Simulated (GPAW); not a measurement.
**HgS: band structure with RPBE**

Crystal: HgS.

```xyz
2
Lattice="0.0000 2.7908 2.7908 2.7908 0.0000 2.7908 2.7908 2.7908 0.0000" Properties=species:S:1:pos:R:3 pbc="T T T"
Hg    0.0000    0.0000    0.0000
S     2.7908    2.7908    2.7908
```

Measurements of this composition are mostly on another form, of space group No. 152.

```
Program             : GPAW 26.7.0
Task                : band structure
Functional          : RPBE
Potentials or basis : the program's PAW data sets (release 1.2.1) made for this functional
Cutoff              : 600 eV
Basis               : pw
k mesh              : 8 × 8 × 8
Occupations         : fermi-dirac, width 0.05 eV
Spin                : no spin polarisation
Maxiter             : 150
Band path           : GXWKGLUWLK,UX
Band points         : 80
```

```
Pressure                : 2.3 GPa
Band gap along the path : none (metal or under the smearing width)
```

Levels at the corners of the path, in eV from the Fermi level:
```csv
point,band 9,band 10,band 11,band 12,band 13,band 14,band 15,band 16
Γ,-6.28,-1.22,-1.22,-1.22,-0.66,9.58,9.58,9.58
X,-5.29,-4.27,-2.42,-2.42,-1.39,6.78,9.10,10.64
W,-5.47,-3.46,-3.20,-3.20,2.27,6.41,7.45,7.45
K,-5.65,-3.94,-3.58,-1.46,0.99,6.48,8.10,8.49
Γ,-6.28,-1.22,-1.22,-1.22,-0.66,9.58,9.58,9.58
L,-5.98,-4.82,0.11,0.11,3.30,4.92,5.68,5.68
U,-5.65,-3.94,-3.58,-1.46,0.99,6.48,8.10,8.49
W,-5.47,-3.46,-3.20,-3.20,2.27,6.41,7.45,7.45
L,-5.98,-4.82,0.11,0.11,3.30,4.92,5.68,5.68
K,-5.65,-3.94,-3.58,-1.46,0.99,6.48,8.10,8.49
U,-5.65,-3.94,-3.58,-1.46,0.99,6.48,8.10,8.49
X,-5.29,-4.27,-2.42,-2.42,-1.39,6.78,9.10,10.64
```

It took 82 s on 1 thread of Arm Neoverse N1, on a shared host, peak memory 0.26 GiB.

Caveat: spin-orbit coupling is left out, which moves the levels of the heavy elements.
